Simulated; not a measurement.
A plane-wave DFT run (scalar-relativistic PAW potentials unless the input names others): input and command.

```yaml
crystal:
  lattice:
    - [0.0, 2.61908185, 3.0581488]
    - [2.7703158, 0.0, 3.0581488]
    - [2.7703158, 2.61908185, 0.0]
  atoms:
    - { symbol: tl, position: [-0.028957529, 0.028957529, 0.028957529] }
    - { symbol: F, position: [0.528957529, 0.471042471, 0.471042471] }
basis:
  ecutwfc: 420
kpoints:
  mp_grid: { grid: [8, 8, 8] }
hamiltonian:
  xc: pbe
scf:
  occupations: { method: gaussian, width: 0.02 }
  max_iter: 60
output:
  forces: true
  eigenvalues: true
  stress: true
```

```bash
dft run input.yaml --threads 1 --pin off --max-ram 1331MiB --backend cpu --events-out ev --progress --plain --runs-dir out
```

Question: Will this input run?

Answer: The program refuses it, because of an unknown element (crystal.atoms[0].symbol: "Tl" → "tl"). With the sound run's settings it is accepted.

Abridged log:
```
Error: YAML parse error: error: line 7 column 17: `tl` is not an element symbol (H … Og, case-exact)
 --> <input>:7:17
  |
5 |     - [2.7703158, 2.61908185, 0.0]
6 |   atoms:
7 |     - { symbol: tl, position: [-0.028957529, 0.028957529, 0.028957529] }
  |                 ^ `tl` is not an element symbol (H … Og, case-exact)
8 |     - { symbol: F, position: [0.528957529, 0.471042471, 0.471042471] }
9 | basis:
  |
```